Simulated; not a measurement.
Write the native input for the program that does the following.

| Item | Value |
| --- | --- |
| Task | single point |
| Functional | PBE |
| Potentials or basis | built-in PAW |
| Cutoff | 420 eV (not typed: the program's choice for these potentials) |
| k mesh | 8 × 8 × 8 |
| Occupations | gaussian, width 0.028 eV |
| Spin | collinear spin, ferromagnetic start |
| Starting moments | [1.0, 0.0] μB |

Crystal: YbP.

```
Yb P
1.0
     0.00000    2.77575    2.77575
     2.77575    0.00000    2.77575
     2.77575    2.77575    0.00000
Yb P
1 1
Direct
  0.50000 0.50000 0.50000
  0.00000 0.00000 0.00000
```

The input as run:

input.yaml

```yaml
crystal:
  lattice:
    - [0.0, 2.77575, 2.77575]
    - [2.77575, 0.0, 2.77575]
    - [2.77575, 2.77575, 0.0]
  atoms:
    - { symbol: Yb, position: [0.5, 0.5, 0.5], spin: 1.0 }
    - { symbol: P, position: [0.0, 0.0, 0.0] }
hamiltonian:
  xc: pbe
  pseudopotentials: { kind: paw }
magnetization:
  spin_polarized: true
kpoints:
  mp_grid: { grid: [8, 8, 8] }
scf:
  occupations: { method: gaussian, width: 0.028 }
output:
  forces: true
  stress: true
  eigenvalues: true
```

Potentials or basis: built-in PAW.

Run with:

```sh
$ dft run input.yaml --threads 2 --pin off --max-ram 5632MiB --backend cpu --events-out ev --progress --plain --runs-dir out
```

Results of the run:

```json
{
  "Pressure": "2.4 GPa",
  "Band gap on the k mesh": "none (metal or under the smearing width)",
  "Net moment": "0.22 μB per cell",
  "Absolute moment": "0.22 μB per cell",
  "Site moments": "Yb +0.19; P +0.02 μB"
}
```

Caveat: spin-orbit coupling is left out, which moves the levels of the heavy elements; without U or exact exchange the f levels are misplaced, which can close gaps and shift moments and volumes.

It took 3.5 s on 2 threads of Arm Neoverse V1 (shared host), peak memory 0.36 GiB.
